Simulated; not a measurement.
Runs of the program on Ni. It takes space group P6_3/mmc (No. 194, hexagonal). The conventional cell has a = 2.448 Å, b = 2.448 Å, c = 4.073 Å, α = 90.00°, β = 90.00°, γ = 120.00°. Ni (site symmetry -6m2) has 12 Ni at 2.45 to 2.48 Å as nearest neighbours. This isn't the form of Ni at room conditions, which is fcc.

```csv
task,level,spin,cell,cutoff (eV),smearing,gap on the mesh (eV),pressure (GPa),moment (μB),V0 of scaled cells (Å³/atom),B0 (GPa)
single point,PBEsol,"collinear, ferromagnetic start",as given,323,fermi-dirac 0.05 eV,none,-3.0,1.30,-,-
single point,PBEsol,"collinear, ferrimagnetic start",as given,323,fermi-dirac 0.05 eV,none,-3.0,1.30,-,-
relaxation of cell and atoms,LDA,"collinear, program default start",relaxed,-,gaussian 0.01 eV,-,0.0,1.24,-,-
single point,PBEsol,"collinear, antiferromagnetic start",as given,323,fermi-dirac 0.05 eV,none,-3.0,1.30,-,-
equation of state,LDA,"collinear, ferromagnetic start",as given,-,fermi-dirac 0.05 eV,-,-,-,(c),251
single point,PBEsol,off,as given,323,fermi-dirac 0.05 eV,none,(a),-,-,-
equation of state,r2SCAN,"collinear, ferromagnetic start",as given,-,fermi-dirac 0.05 eV,-,-,-,10.55,(b)
band structure,r2SCAN,"collinear, ferromagnetic start",as given,323,fermi-dirac 0.05 eV,-,-0.4,1.48,-,-
```

Alike in all rows: potentials or basis all-electron LAPW, scalar-relativistic; k mesh 12 × 12 × 7; basis error allowed 0.001 eV/atom.

Question: Fill in the values left out.

Answer: (a) -4.3; (b) 211; (c) 10.06.

Caveats: the cell was scaled at fixed shape and fractional positions, which overstates the stiffness of a crystal with free parameters, most of all of layers and chains (some runs).

A k mesh can miss the band edges.

A gap of «none» marks a metal or a gap under the smearing width.

Not every run made on this cell is shown here.

Wall times with 2 atoms in the input: PBEsol single point (4 runs), 9 to 48 s each; r2SCAN band structure, 45 s; LDA cell relaxation, 81 s; LDA equation of state, 4.2 min; r2SCAN equation of state, 9.3 min. They ran on 2 threads of various AMD EPYC, Arm Neoverse and Intel Xeon processors. This isn't a like-for-like benchmark. The hosts were shared, and the program was a development build.
